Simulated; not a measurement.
# CuO (Cccm): a series of runs

One crystal, CuO, is run at these levels: PBEsol; tasks: phonons, elastic constants.

All numbers are computed with an electronic-structure code; they aren't measurements. Logs are shortened: lines on timing, memory, paths and dates and some standing lists are left out, and cuts for length are marked.

**1. The structure**

It takes space group Cccm (No. 66, orthorhombic). Conventional cell: a = 3.982 Å, b = 4.307 Å, c = 5.156 Å, α = 90.00°, β = 90.00°, γ = 90.00°. Around Cu (site symmetry 2/m) lie 4 O at 1.95 Å. Around O (site symmetry 222) lie 4 Cu at 1.95 Å.

Measurements of this composition are mostly on another form, of space group No. 15.

**2. Phonons, PBEsol**

input.yaml

```yaml
crystal:
  lattice:
    - [1.990968, -2.15355, 0.0]
    - [1.990968, 2.15355, 0.0]
    - [0.0, 0.0, 5.155928]
  atoms:
    - { symbol: Cu, position: [0.5, 0.0, 0.0] }
    - { symbol: Cu, position: [0.0, 0.5, 0.5] }
    - { symbol: O, position: [0.5, 0.5, 0.25] }
    - { symbol: O, position: [0.5, 0.5, 0.75] }
hamiltonian:
  xc: pbesol
  pseudopotentials: { kind: paw }
kpoints:
  mp_grid: { grid: [8, 8, 6] }
scf:
  occupations: { method: fermi_dirac, width: 0.05 }
phonons:
  method: dfpt
```

Potentials or basis: built-in PAW.

On the command line:

```console
$ dft run input.yaml --threads 2 --pin off --max-ram 5632MiB --backend cpu --events-out ev --progress --plain --runs-dir out
```

Output:

```text
Warning: RAYON_NUM_THREADS=2 ignored (pool sized by the plan → 2); use --threads N
zone centre: on kpoints.mp_grid the ground state, and the responses unless they are solved on pairs of k-points, stand on 136 of the mesh's 384 k-points, reduced under 2 symmetry operations, with k and −k counted as one. Each operation leaves every solved displacement unchanged or reverses it
Engine: dft, aarch64-unknown-linux-gnu
Pseudopotentials: kind: paw
Pseudopotential: Cu, paw, valence charge 19, recommended cutoff 420 eV (normal), Cu.paw
Pseudopotential: O, paw, valence charge 6, recommended cutoff 420 eV (normal), O.paw
Functional definition: PBEsol
  exchange = pbesol_x
  correlation = pbesol_c
Crystal: 4 atoms, lattice volume = 44.214 Å³
Basis set: ecut = 420 eV, 841 PW (Γ), exchange–correlation on 40×40×72 points (8 copies of the dense FFT grid, shifted against one another)
Bands: 30, of which v1, the nominal top of the filled ones, is band 25 counted from 1 (24 counted from 0)
Symmetry: 8 space group operations
k-points: 136 of 384 (irreducible under 2 space group operations, time reversal used)
Non-local potential: Cu, projectors of the file, l = 0: 3, l = 1: 2, l = 2: 3, l = 3: 1
Non-local potential: O, projectors of the file, l = 0: 2, l = 1: 2, l = 2: 1
PAW form: soft (Blöchl's): semilocal exchange-correlation on the pseudo side does not see the compensation charge
PAW frozen core: Cu, regenerated for the run's functional, and the local potential with it (the file was generated under x = pbe(κ = 0.804, μ = 0.2195149727645171), c = pbe(β = 0.06672455060314922))
PAW frozen core: O, regenerated for the run's functional, and the local potential with it (the file was generated under x = pbe(κ = 0.804, μ = 0.2195149727645171), c = pbe(β = 0.06672455060314922))
PAW one-centre angular grid: Cu, 590 points (default); XC on 64 Gauss nodes
PAW one-centre angular grid: O, 110 points (default); XC on 64 Gauss nodes
Initial density: superposition of atomic densities (neutral atoms: chi_scale 0, normalization atom), corrected by the library's trained network
Initial wavefunctions: pseudopotential atomic-orbital guess
Functional: x = pbesol(κ = 0.804, μ = 0.12345679012345678), c = pbesol(β = 0.046)
SCF iter   1: F=—  HF=-14296.559235 eV  |F-HF|=—  |Δ(HF+E_count)|=         —  Δρ=1.88e-2  dr2=1.08e-1  ethr=1.77e-3  ⟨swp⟩=5.7  Hψ=14728  notcnv=0
preconditioner: auto → LDOS  [metal: Δε(μ)=0.034 eV  Ē_g=10.935 eV  σ=0.050 eV  W_gap=0.17  n_scr=16 (ndim 8)  ℏωp=32.6 eV  f_vac=0.043  D(μ)=1.88/eV (n_scr^D=16)  β→1.0]
SCF iter   2: F=—  HF=-14296.591838 eV  |F-HF|=—  |Δ(HF+E_count)|=   3.26e-2  Δρ=2.85e-2  dr2=1.88e-1  ethr=2.16e-4  ⟨swp⟩=2.5  Hψ=9371  notcnv=0  recentre
SCF iter   3: F=—  HF=-14296.527355 eV  |F-HF|=—  |Δ(HF+E_count)|=   6.45e-2  Δρ=3.47e-3  dr2=4.38e-3  ethr=2.16e-4  ⟨swp⟩=2.1  Hψ=7913  notcnv=0
SCF iter   4: F=—  HF=-14296.526280 eV  |F-HF|=—  |Δ(HF+E_count)|=   1.07e-3  Δρ=1.43e-3  dr2=6.03e-4  ethr=8.76e-6  ⟨swp⟩=2.1  Hψ=6730  notcnv=0
SCF iter   5: F=—  HF=-14296.526193 eV  |F-HF|=—  |Δ(HF+E_count)|=   8.71e-5  Δρ=3.31e-4  dr2=3.16e-5  ethr=1.21e-6  ⟨swp⟩=2.3  Hψ=5536  notcnv=0
SCF iter   6: F=—  HF=-14296.526188 eV  |F-HF|=—  |Δ(HF+E_count)|=   5.23e-6  Δρ=1.96e-5  dr2=8.58e-8  ethr=6.32e-8  ⟨swp⟩=2.0  Hψ=5139  notcnv=0
SCF iter   7: F=—  HF=-14296.526196 eV  |F-HF|=—  |Δ(HF+E_count)|=   8.01e-6  Δρ=7.40e-6  dr2=1.44e-8  ethr=1.72e-10  ⟨swp⟩=2.5  Hψ=7352  notcnv=0
SCF iter   8: F=—  HF=-14296.526196 eV  |F-HF|=—  |Δ(HF+E_count)|=   3.18e-9  Δρ=3.57e-7  dr2=2.62e-11  ethr=2.87e-11  ⟨swp⟩=2.4  Hψ=6130  notcnv=0
SCF iter   9: F=-14296.526196 eV  HF=-14296.526196 eV  |F-HF|=0.00e0  |Δ(HF+E_count)|=  1.09e-11  Δρ=5.57e-8  dr2=8.51e-13  ethr=1.00e-12  ⟨swp⟩=5.0  Hψ=18062  notcnv=0
SCF 1 converged in 9 iterations: F = -14296.526196 eV  dr2 = 8.51e-13
DFPT response loops at Γ: preconditioner auto → Kerker (q_TF=auto, 2.785 Å⁻¹) (partly filled bands, converged f_vac=0.037); β = 1.00, the filter's whole step (`scf.mixing.beta` (0.50) is not read by the response loops under this deck's `scf.mixing.preconditioner`; to damp them name `kerker` or `kerker_dos`, under which they read `scf.mixing.beta`, and type it under 1.00, their step now; both keys bind the ground state too); Broyden in place of MSR1
SCF converged after 9 iterations
Free energy (F): -14296.526196 eV
Harris-Foulkes:  -14296.526196 eV  (|F-HF|=0.00e0)
Internal energy: -14296.509300 eV  (E = F + TS)
E sigma→0 (E₀):  -14296.517748 eV
Entropy (-TS):   -0.016896 eV (-4.224 meV/atom)
Fermi energy:    10.737941 eV
--- Per-component energies (eV) ---
  E_band       = -930.000315
  E_kinetic    = 939.782168
  E_local      = -10135.073618  (includes V_loc(G=0)·N_el)
  E_nonlocal   = 880.169169
  E_hartree    = 4379.861653
  E_xc         = -319.936999
  E_vxc        = -412.745826  (∫ρ·V_xc dr)
  E_paw        = -3552.896372  (= ΣΔE_a)
  E_vpaw       = -961.861042  (= ΣTr[D̂ρ^β])
  E_aug_tail   = 0.005534  (compensation charges beyond the density's cutoff)
  E_ewald      = -6488.903815
  E_core_change = 0.482980  (= ΣΔE_core)
  E_smearing   = -0.016896  (= −TS)
  E_closure    = 0.000000  (closes the sum)
  Σ components = -14296.526196   (vs F -14296.526196, Δ=0.00e0)
--- Band table (eV; the first three rows and the last of 136) ---
  k-point 0: bands = ["-101.6523", "-101.6520", "-59.3035", "-59.3032", "-59.2644", "-59.2586", "-58.9571", "-58.9567", "-9.0382", "-7.6992", "2.5153", "5.1967", "5.3607", "6.9957", "7.2621", "7.2723", "7.4518", "7.7452", "8.1982", "8.3288", "8.3820", "8.3916", "8.4563", "8.8483", "11.3169", "11.5003", "12.0609", "16.6807", "17.9446", "23.8739"]
  k-point 1: bands = ["-101.6523", "-101.6520", "-59.3035", "-59.3032", "-59.2641", "-59.2590", "-58.9571", "-58.9568", "-8.9635", "-7.8090", "2.7901", "5.2150", "5.3592", "6.9315", "7.1340", "7.1349", "7.2502", "7.4517", "8.3064", "8.3909", "8.4503", "8.5417", "8.6137", "8.7801", "11.2036", "11.3752", "12.4400", "15.9737", "18.8870", "23.9583"]
  k-point 2: bands = ["-101.6523", "-101.6521", "-59.3034", "-59.3033", "-59.2630", "-59.2601", "-58.9570", "-58.9568", "-8.7507", "-8.0900", "3.5529", "5.2617", "5.3482", "5.9095", "6.9360", "6.9422", "7.2313", "7.4334", "8.3766", "8.4034", "8.4346", "8.6204", "8.9476", "9.0164", "10.9505", "11.0729", "13.2465", "15.0304", "20.4677", "23.8240"]
  k-point 135: bands = ["-101.6511", "-101.6511", "-59.3148", "-59.3148", "-59.2594", "-59.2594", "-58.9658", "-58.9658", "-7.6503", "-7.6503", "4.7274", "4.7274", "5.0783", "5.0783", "5.2572", "5.2572", "7.8569", "7.8569", "8.4097", "8.4097", "8.8452", "8.8452", "9.3475", "9.3475", "10.2165", "10.2165", "14.6564", "14.6564", "20.7025", "20.7025"]
--- Phonons (Γ-DFPT): 6 representative perturbations + reference, on 136 of 384 k-points (Σ response iterations 29) ---
  k mesh reduced under 2 symmetry operations, with k and −k counted as one. Each operation leaves every solved displacement unchanged or reverses it
  ASR residual: 9.685e-4 → 0.000e0 eV/Å²; symmetrization residual: 2.209e-6 eV/Å²
  ASR residual per site (eV/Å²): 9.69e-4 9.69e-4 3.14e-4 3.14e-4
  Γ frequencies (cm⁻¹): 0.00 0.00 0.00 173.11 177.14 277.19 280.60 286.39 438.55 451.71 478.74 508.88
  non-analytic LO–TO correction: not included (Born effective charges unavailable; polar crystals: no LO–TO splitting at Γ)
```

It took 71 s on 2 threads of Arm Neoverse V2, shared host; peak memory 0.83 GiB.

What came out:

```yaml
Free_energy: -14296.5262 eV
Band_gap_on_the_k_mesh: none (metal or under the smearing width)
Highest_phonon_frequency_at_Γ: 509 cm⁻¹
```

Phonon frequencies in cm⁻¹ (negative: imaginary):
| q point | frequencies |
| --- | --- |
| (0.000, 0.000, 0.000) | 0 0 0 173 177 277 281 286 439 452 479 509 |

Caveat: the run has no spin polarisation; semilocal functionals often make such compounds metallic where correlation or magnetic order opens a gap, which also shifts bond lengths; the PAW data sets come from PBE, with cores solved anew for the run's functional, which leaves a small shift of forces and pressure.

**3. Elastic constants, PBEsol**

Edit input.yaml of step 2 so:

```diff
@@ -17,3 +17,7 @@
   occupations: { method: fermi_dirac, width: 0.05 }
-phonons:
-  method: dfpt
+output:
+  forces: true
+  stress: true
+elastic:
+  mode: relaxed_ion
+  stencil: two_point
```

Potentials or basis: built-in PAW.

On the command line:

```console
$ dft run input.yaml --threads 2 --pin off --max-ram 5632MiB --backend cpu --events-out ev --progress --plain --runs-dir out
```

It took 1.9 min on 2 threads of Arm Neoverse V2, shared host; peak memory 0.46 GiB.

The run converged. Its results:

* Free energy: -14296.5262 eV
* Pressure: -6.1 GPa
* Band gap on the k mesh: none (metal or under the smearing width)
* Voigt bulk modulus: 145 GPa

Stress tensor (GPa, compression positive):
```
-4.61  0.00  0.00
 0.00 -6.25  0.00
 0.00  0.00 -7.40
```

Levels at points of the mesh, in eV from the Fermi level:
```
              k point  band 23  band 24  band 25  band 26  band 27  band 28
   (0.00, 0.00, 0.00)    -2.28    -1.89     0.58     0.76     1.32     5.94
  (0.00, 0.00, -0.50)    -1.54    -1.54     0.10     0.10     3.40     3.40
  (0.00, -0.50, 0.00)    -1.55    -1.50     0.21     0.45     3.55     5.83
 (0.00, -0.50, -0.50)    -1.99    -1.80    -0.16     0.67     4.21     5.82
 (-0.50, -0.50, 0.00)    -1.62    -1.20    -1.14     1.12     2.04     7.11
(-0.50, -0.50, -0.50)    -1.39    -1.39    -0.52    -0.52     3.92     3.92
```

Elastic tensor in Voigt notation (GPa, in the Cartesian axes of the cell as first typed):
```
127 122 110   0   0   0
120 159 117   0   0   0
107 116 329   0   0   0
  0   0   0  18   0   0
  0   0   0   0  17   0
  0   0   0   0   0  61
```

Caveat: the cell is more than 3 GPa from zero pressure, which shifts response properties; elastic constants of metals need much finer meshes, so these are rough; the pressure holds a Pulay correction of +0.7 GPa for the finite cutoff; the run has no spin polarisation; semilocal functionals often make such compounds metallic where correlation or magnetic order opens a gap, which also shifts bond lengths; the PAW data sets come from PBE, with cores solved anew for the run's functional, which leaves a small shift of forces and pressure.
